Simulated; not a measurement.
Write the native input for the program that does the following.

```
Task                : band structure
Functional          : PBEsol
Potentials or basis : all-electron LAPW, non-relativistic
Cutoff              : 786 eV (chosen from the basis error)
Basis error allowed : 0.002 eV/atom
k mesh              : 7 × 7 × 7
Occupations         : fermi-dirac, width 0.05 eV
Spin                : no spin polarisation
```

CSO:

```xyz
3
Lattice="2.6007 -3.6279 0.0000 2.6007 3.6279 0.0000 -0.9310 0.0000 4.1416" Properties=species:S:1:pos:R:3 pbc="T T T"
S     0.6916    0.0000    4.1354
O     3.6703    0.0000    1.8075
C     2.7876    0.0000    1.0286
```

The cell comes from a database or a generator and needn't be the stable form of this composition.

One way to write it, as run:

input.yaml

```yaml
crystal:
  lattice:
    - [2.600716, -3.627861, 0.0]
    - [2.600716, 3.627861, 0.0]
    - [-0.93099, 0.0, 4.141623]
  atoms:
    - { symbol: S, position: [0.311682, 0.311682, 0.998505] }
    - { symbol: O, position: [0.783742, 0.783742, 0.436429] }
    - { symbol: C, position: [0.580387, 0.580387, 0.248345] }
kpoints:
  mp_grid: { grid: [7, 7, 7] }
  band_path:
    path:
      - [0.0, 0.0, 0.0]
      - [0.3784767642, 0.3784767642, -0.5459914049]
      - [0.4364218653, 0.4364218653, -0.4772406493]
      - [0.3205316631, 0.3205316631, 0.3852578394]
      - [0.0, 0.0, 0.5]
      - [0.5, -0.5, 0.5]
      - [0.5635781347, -0.4364218653, 0.4772406493]
    npoints: 8
scf:
  occupations: { method: fermi_dirac, width: 0.05 }
hamiltonian:
  xc: pbesol
  pseudopotentials:
    kind: all_electron
    lapw: { basis_error: 0.002 }
    relativity: none
output:
  forces: true
  stress: true
  eigenvalues: true
```

Potentials or basis: all-electron LAPW, non-relativistic.

Run with:

```sh
$ dft run input.yaml --threads 2 --pin off --max-ram 8192MiB --backend cpu --events-out ev --progress --plain --runs-dir out
```

Results of the run:

```
Pressure                : -0.6 GPa
Largest force           : 1.011 eV/Å
Band gap on the k mesh  : 4.91 eV, indirect (least direct gap 4.99 eV)
Band gap along the path : 4.91 eV, indirect (least direct gap 4.99 eV)
```

Caveat: forces of over 1 eV/Å show positions far from the minimum, so gaps and moduli don't describe the material at rest.

Run time: 2.3 min on 2 threads of Arm Neoverse V1, on a shared host, peak memory 4 GiB.
